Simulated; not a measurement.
CoH: the effect of starting spin order

The system is CoH.

```xyz
2
Lattice="0.0000 1.8430 1.8430 1.8430 0.0000 1.8430 1.8430 1.8430 0.0000" Properties=species:S:1:pos:R:3 pbc="T T T"
Co    0.0000    0.0000    0.0000
H     1.8430    1.8430    1.8430
```

The cell comes from a database or a generator and needn't be the stable form of this composition.

Alike in all runs:

- Program: an electronic-structure code
- Task: single point
- Functional: PBE
- Potentials or basis: built-in PAW
- Cutoff: 420 eV (not typed: the program's choice for these potentials)
- k mesh: 12 × 12 × 12
- Occupations: fermi-dirac, width 0.05 eV

```csv
starting spin order,spin,starting moments,energy over the lowest run (meV/atom),pressure (GPa),final net moment (μB),final largest site moment (μB)
spin off,no spin polarisation,-,?,?,?,?
fm,"collinear spin, ferromagnetic start","[2.0, 0.0] μB",0.0,2.7,1.17,1.16
random,"collinear spin, random start","[-1.69, 0.0] μB",0.0,2.7,-1.17,1.16
```

Question: What does the run with starting spin order spin off give?

Answer: Energy over the lowest run 76.7 meV/atom; pressure -1.7 GPa; final net moment 0.00 μB; final largest site moment 0.00 μB.

Run times: 3 timed runs behind this (PBE single point; inputs of 2 atoms) took 0.51 to 1.4 s of wall time each, on 2 threads of Arm Neoverse V2. Launch command: `dft run input.yaml --threads 2 --pin off --max-ram 5632MiB --backend cpu --events-out ev --progress --plain --runs-dir out`. The hosts were shared, so the times are rough. The program was a development build.
